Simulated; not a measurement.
input.yaml

```yaml
crystal:
  lattice:
    - [0.0, 5.4161404705, 5.4161404705]
    - [5.4161404705, 0.0, 5.4161404705]
    - [5.4161404705, 5.4161404705, 0.0]
  atoms:
    - { symbol: Cs, position: [0.75, 0.75, 0.75] }
    - { symbol: Cs, position: [0.25, 0.25, 0.25] }
    - { symbol: Li, position: [0.5, 0.5, 0.5] }
    - { symbol: In, position: [0.0, 0.0, 0.0] }
    - { symbol: Cl, position: [0.7587864217, 0.2412135783, 0.2412135783] }
    - { symbol: Cl, position: [0.2412135783, 0.2412135783, 0.7587864217] }
    - { symbol: Cl, position: [0.2412135783, 0.7587864217, 0.7587864217] }
    - { symbol: Cl, position: [0.2412135783, 0.7587864217, 0.2412135783] }
    - { symbol: Cl, position: [0.7587864217, 0.2412135783, 0.7587864217] }
    - { symbol: Cl, position: [0.7587864217, 0.7587864217, 0.2412135783] }
basis:
  ecutwfc: 420
kpoints:
  mp_grid: { grid: [4, 4, 4] }
hamiltonian:
  xc: pbe
scf:
  occupations: { method: gaussian, width: 0.02 }
output:
  forces: true
  stress: true
  eigenvalues: true
relax:
  adjacent_minimum: "off"
  f_tol: 0.01
  max_steps: 30
```

Command:
```bash
dft run input.yaml --threads 2 --pin off --max-ram 5120MiB --backend cpu --events-out ev --progress --plain --runs-dir out
```

All numbers below come from DFT PBE, scalar-relativistic, plane waves, PAW.

From the run's log, abridged (final results; tables in files aren't shown):

```
SCF converged after 4 iterations
Free energy (F): -23637.467032 eV
Harris-Foulkes:  -23637.467032 eV  (|F-HF|=1.19e-9)
Internal energy: -23637.467032 eV  (E = F + TS)
E sigma→0 (E₀):  -23637.467032 eV
Fermi energy:    2.822137 eV
--- Per-component energies (eV) ---
  E_band       = -442.676562
  E_kinetic    = 1512.217782
  E_local      = -4061.707426  (includes V_loc(G=0)·N_el)
  E_nonlocal   = 567.389533
  E_hartree    = 1490.334631
  E_xc         = -1215.172782
  E_vxc        = -1095.291040  (∫ρ·V_xc dr)
  E_paw        = -18269.765338  (= ΣΔE_a)
  E_vpaw       = -345.958613  (= ΣTr[D̂ρ^β])
  E_aug_tail   = 0.000573  (compensation charges beyond the density's cutoff)
  E_ewald      = -3660.764005
  E_smearing   =  0.000000  (= −TS)
--- Forces (eV/Å), atoms counted from 1 ---
  atom   1  Cs     0.00000000     0.00000000     0.00000000
  atom   2  Cs     0.00000000     0.00000000     0.00000000
  atom   3  Li     0.00000000     0.00000000     0.00000000
  atom   4  In     0.00000000     0.00000000     0.00000000
  atom   5  Cl    -0.00077188     0.00000000     0.00000000
  atom   6  Cl     0.00000000     0.00000000    -0.00077188
  atom   7  Cl     0.00077188     0.00000000     0.00000000
  atom   8  Cl     0.00000000    -0.00077188     0.00000000
  atom   9  Cl     0.00000000     0.00077188     0.00000000
  atom  10  Cl     0.00000000     0.00000000     0.00077188
--- Stress (GPa, compression-positive) ---
       -1.419685       0.000000       0.000000
        0.000000      -1.419685       0.000000
        0.000000       0.000000      -1.419685
  P = ⅓ Tr σ = -1.4197 GPa (-14.197 kbar)
--- Band table (eV; the first three rows and the last of 8) ---
  k-point 0: bands = ["-43.4967", "-17.4162", "-17.4059", "-12.0075", "-12.0075", "-11.6269", "-11.3317", "-11.3317", "-11.3317", "-11.2104", "-11.2104", "-11.2104", "-10.3941", "-10.3941", "-4.3395", "-4.3395", "-4.3395", "-4.2527", "-4.2527", "-4.2527", "-3.0188", "-0.8150", "-0.8150", "-0.8150", "0.3355", "0.3355", "0.3355", "0.9570", "0.9570", "0.9736", "0.9736", "0.9736", "1.1811", "1.1811", "1.1811", "1.4881", "1.4881", "1.4881", "4.1560", "7.4109", "7.5441", "7.5441", "7.5441", "8.0459", "8.0459", "9.0666", "9.0666", "9.0666"]
  k-point 1: bands = ["-43.4967", "-17.4144", "-17.4071", "-12.0133", "-12.0133", "-11.6009", "-11.3316", "-11.3316", "-11.3316", "-11.2504", "-11.1916", "-11.1916", "-10.4115", "-10.4115", "-4.3141", "-4.3141", "-4.2820", "-4.2513", "-4.2513", "-4.2209", "-2.9146", "-0.9577", "-0.6765", "-0.6765", "0.2609", "0.3736", "0.3736", "0.7691", "0.7691", "0.8477", "0.8620", "0.8620", "1.0338", "1.1694", "1.1694", "1.3842", "1.3842", "1.4164", "4.5295", "7.4906", "7.8987", "8.0784", "8.0784", "8.3917", "8.3917", "9.2162", "9.3516", "9.3516"]
  k-point 2: bands = ["-43.4967", "-17.4105", "-17.4105", "-12.0190", "-12.0190", "-11.5675", "-11.3316", "-11.3316", "-11.3315", "-11.2975", "-11.1722", "-11.1722", "-10.4296", "-10.4296", "-4.2704", "-4.2704", "-4.2681", "-4.2681", "-4.2078", "-4.2034", "-2.7960", "-1.1058", "-0.4791", "-0.4791", "0.2265", "0.3798", "0.3798", "0.5054", "0.5840", "0.5840", "0.7006", "0.7006", "1.1345", "1.1553", "1.1553", "1.3044", "1.3157", "1.3157", "4.9043", "7.3972", "8.5720", "8.8943", "8.8943", "8.9257", "8.9257", "8.9690", "9.5567", "9.5567"]
  k-point 7: bands = ["-43.4967", "-17.4103", "-17.4103", "-12.0321", "-12.0148", "-11.5467", "-11.3316", "-11.3315", "-11.3315", "-11.2200", "-11.2163", "-11.2163", "-10.4587", "-10.4163", "-4.2483", "-4.2458", "-4.2458", "-4.2440", "-4.2056", "-4.2028", "-2.7062", "-0.7936", "-0.6810", "-0.6810", "0.1884", "0.1884", "0.4032", "0.5298", "0.6048", "0.7727", "0.7727", "0.8852", "0.8852", "0.9926", "1.0061", "1.0352", "1.2921", "1.2921", "5.2316", "8.2564", "8.7428", "8.7428", "9.3369", "9.3369", "9.4452", "9.4452", "9.4930", "9.6052"]
--- Relaxed structure (3 steps of the walk, 3 accepted, 0 SCFs on fresh bases) ---
  F+E_penalty+E_count = -23637.46703200 eV   max|allowed force component| = 7.719e-4 eV/Å
  atoms:
    - { symbol: Cs, position: [0.75, 0.75, 0.75] }
    - { symbol: Cs, position: [0.25, 0.25, 0.25] }
    - { symbol: Li, position: [0.5, 0.5, 0.5] }
    - { symbol: In, position: [0.0, 0.0, 0.0] }
    - { symbol: Cl, position: [0.76093210, 0.23906789, 0.23906789] }
    - { symbol: Cl, position: [0.23906789, 0.23906789, 0.76093210] }
    - { symbol: Cl, position: [0.23906789, 0.76093210, 0.76093210] }
    - { symbol: Cl, position: [0.23906789, 0.76093210, 0.23906789] }
    - { symbol: Cl, position: [0.76093210, 0.23906789, 0.76093210] }
    - { symbol: Cl, position: [0.76093210, 0.76093210, 0.23906789] }
```

The relaxation met its thresholds.

It took 29 s on 2 threads of AMD EPYC (Zen 3) (shared host), peak memory 0.69 GiB.